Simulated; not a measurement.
# Two states of TlCrS$_{2}$

```yaml
crystal:
  lattice:
    - [0.00000, 2.06376, 14.76426]
    - [-1.78727, -1.03188, 14.76426]
    - [1.78727, -1.03188, 14.76426]
  atoms:
    - { symbol: Tl, position: [0.08335, 0.08335, 0.08335] }
    - { symbol: Tl, position: [0.58335, 0.58335, 0.58335] }
    - { symbol: S, position: [0.19500, 0.19500, 0.19500] }
    - { symbol: S, position: [0.69500, 0.69500, 0.69500] }
    - { symbol: Cr, position: [0.00000, 0.00000, 0.00000] }
    - { symbol: Cr, position: [0.50000, 0.50000, 0.50000] }
    - { symbol: S, position: [0.30500, 0.30500, 0.30500] }
    - { symbol: S, position: [0.80500, 0.80500, 0.80500] }
```

Method: PBE; PAW, plane waves to 420 eV, 6×6×6 Γ-centred mesh, gaussian occupations (width 0.0497 eV), atoms fixed.

State A: Cr5 down, Cr6 up (collinear spin). State B: Cr5 up, Cr6 up (collinear spin).

Problem. Compare the two self-consistent states.

Solution. They are level within 1 meV an atom.

| state | free energy (meV/atom) | largest moment in a small sphere (μB) | net moment (μB/cell) | gap on mesh (eV) | pressure (GPa) | largest force (eV/Å) |
| --- | --- | --- | --- | --- | --- | --- |
| A | 0.5 | 2.68 | 0.00 | 0.14 | 1.8 | 0.17 |
| B | 0.0 | 2.69 | 5.97 | metal | 1.8 | 0.16 |

Origin: a database entry at a rescaled volume. Caveats: semilocal functionals often miss the gap of such magnets; the k mesh is coarse if the cell is a metal; no spin-orbit coupling, which can shift this gap by tenths of an eV; the gap is not wide against the smearing.

Of two timed runs behind this (inputs of 8 atoms), the shorter took 3.6 min of wall time and the longer 6.4 min, on one thread (processor not recorded). The program was a development build.
